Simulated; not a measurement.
**Convergence of AlCu with the plane-wave cutoff**

These are results of an electronic-structure code, DFT PBE, scalar-relativistic, plane waves, PAW, not measurements.

```
Al Cu
1.0
     6.03267   -2.05250    0.00000
     6.03267    2.05250    0.00000
    -3.96050    0.00000    5.66604
Al Cu
5 5
Direct
  0.50000 0.50000 0.50000
  0.15500 0.15500 0.85300
  0.84500 0.84500 0.14700
  0.38200 0.38200 0.77700
  0.61800 0.61800 0.22300
  0.00000 0.00000 0.00000
  0.25600 0.25600 0.27200
  0.74400 0.74400 0.72800
  0.10900 0.10900 0.44600
  0.89100 0.89100 0.55400
```

```
Γ-centred k-mesh               : 10×10×10
occupation rule                : Gaussian smearing, 0.1 eV
spin treatment                 : unpolarised
valence charge of the PAW sets : Al 3, Cu 19
```

The atoms stay fixed while the plane-wave cutoff is varied. ΔE is the energy extrapolated to zero smearing, less that of the reference run (850 eV). The cell isn't necessarily relaxed at this level. Pressure is positive in compression and holds a correction for the finite cutoff (Pulay stress).

Times are rough; the reference took 5 min on 2 threads of Intel(R) Xeon(R) Platinum 8259CL CPU @ 2.50GHz (Skylake/Cascade Lake), with other jobs on the host, peak memory 4.1 GiB.

(1) One run gave ΔE = 1.82 meV/atom and P = 0.67 GPa. Which plane-wave cutoff did it use, of 150, 200, 250, 300, 350, 380, 420, 460, 520, 600, 700?

## Answers

(1) 420 eV. All runs:

```csv
cutoff (eV),ΔE (meV/atom),P (GPa),largest change of a force component (eV/Å),plane waves at Γ,wall time (s)
150,44375,33.16,1.601,591,33
200,7855,0.47,0.705,901,40
250,1340,3.43,0.161,1261,49
300,160,1.73,0.033,1645,58
350,12.4,0.75,0.003,2087,74
380,3.69,0.69,0.002,2355,85
420,1.82,0.67,0.001,2765,110
460,1.01,0.67,0.001,3119,98
520,0.32,0.66,0.000,3749,190
600,0.14,0.66,0.000,4679,170
700,0.06,0.66,0.000,5915,230
850,0.00,0.66,0.000,7907,300
```